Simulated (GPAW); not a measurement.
Here is a GPAW 26.7.0 calculation.

Contents of run.py:

```python
from ase import Atoms
from ase.eos import EquationOfState
from ase.io import Trajectory
from ase.units import GPa
from gpaw import GPAW, PW, setup_paths

setup_paths.insert(0, '.')

atoms = Atoms(['Te', 'In'],
              cell=[[0.0, 3.08, 3.08],
                    [3.08, 0.0, 3.08],
                    [3.08, 3.08, 0.0]],
              scaled_positions=[[0.5, 0.5, 0.5],
                                [0.0, 0.0, 0.0]],
              pbc=True)

traj = Trajectory('eos.traj', 'w')
volumes, energies = [], []
for x in [0.94, 0.96, 0.98, 1.0, 1.02, 1.04, 1.06]:
    a = atoms.copy()
    a.set_cell(atoms.cell * x**(1 / 3), scale_atoms=True)
    calc = GPAW(mode=PW(600),
                xc='PBEsol',
                kpts={'size': (8, 8, 8), 'gamma': True},
                occupations={'name': 'fermi-dirac', 'width': 0.05},
                nbands=18,
                convergence={'density': 1e-05, 'energy': 1e-05},
                maxiter=150,
                txt=f'eos-{x:.2f}.txt')
    a.calc = calc
    energies.append(a.get_potential_energy(force_consistent=True))
    volumes.append(a.get_volume())
    p = -a.get_stress()[:3].mean() / GPa
    calc.write(f'eos-{x:.2f}.gpw')
    traj.write(a)
    print(f'{x:.2f} {volumes[-1]:10.4f} A^3 {energies[-1]:14.6f} eV {p:9.3f} GPa', flush=True)

v0, e0, B = EquationOfState(volumes, energies, eos='birchmurnaghan').fit()
print(f'V0 = {v0:.4f} A^3, E0 = {e0:.6f} eV, B0 = {B / GPa:.2f} GPa')
```

Potentials or basis: PAW data sets generated in the run's folder for this functional, pw.

The run is started by

```sh
$ gpaw-setup -f PBEsol In Te
$ OMP_NUM_THREADS=1 python run.py
```

(1) Estimate the pressure derivative of the bulk modulus.

(2) What does it give for the equilibrium volume?

(3) Estimate the bulk modulus.

Answers

(1) 4.9.

(2) 29.10 Å³/atom.

(3) 49 GPa.

Timing: the PBEsol equation of state behind this (2 atoms in its input) needed 1.7 min on one thread of Arm Neoverse V2. The host was shared with other jobs.
